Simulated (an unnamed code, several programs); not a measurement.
A 7-atom cell of Ca4Sb2O started from a crystallographic database, relaxed with PBE in the unnamed code (plane waves, PAW): it is tetragonal, I4/mmm (No. 139); a = 4.701 Å, c = 16.373 Å in the conventional setting, 25.85 Å³ an atom. Ca has 2 O at 2.35 Å and 4 Sb at 3.28 Å; Ca has 1 O at 2.71 Å and 5 Sb at 3.19–3.35 Å; Sb has 9 Ca at 3.19–3.35 Å; O has 6 Ca at 2.35–2.71 Å. The cell was then scaled with its shape and fractional coordinates held, which makes it stiffer than a relaxed compression. No spin polarisation and no zero-point or thermal motion.

```tsv
V (Å³/atom)	E (meV/atom)
24.297	16.46
25.848	0.00
26.624	3.37
27.399	13.03
```

**Question.** Pass a cubic E = c₀ + c₁u + c₂u² + c₃u³, with u = V − 26.042 Å³, through these points.

**Answer.** c₀ = 0.19, c₁ = +2.152, c₂ = 5.906, c₃ = -0.3838 (meV and Å³).

**Question.** Where is the minimum, and what bulk modulus follows?

**Answer.** dE/du = 0 at u = -0.179, so V₀ = 25.86 Å³. B = V₀ d²E/dV² = 25.86 × (2c₂ + 6c₃u) = 25.86 × 12.225 = 316 meV/Å³, and 1 meV/Å³ is 0.16022 GPa: 51 GPa. A third-order Birch-Murnaghan fit to all five points gives 25.86 Å³ and 50 GPa.

**Question.** Predict the energy and the pressure at the withheld volume, 25.073 Å³.

**Answer.** With u = -0.969: E ≈ 4.00 meV and P = −dE/dV ≈ +1.66 GPa. The run gives 3.95 meV and, from its stress, +1.65 GPa.

Timing: 5 of the runs behind this (PBE single point; inputs of 7 atoms) needed 8.6 to 9.8 s of wall time each (median 9.4 s), on 2 threads of Arm Neoverse V1. Launch command: `dft run input.yaml --threads 2 --pin off --max-ram 3686MiB --backend cpu --events-out ev --progress --plain --runs-dir out`. The hosts were shared with other jobs. The unnamed code was a development build.
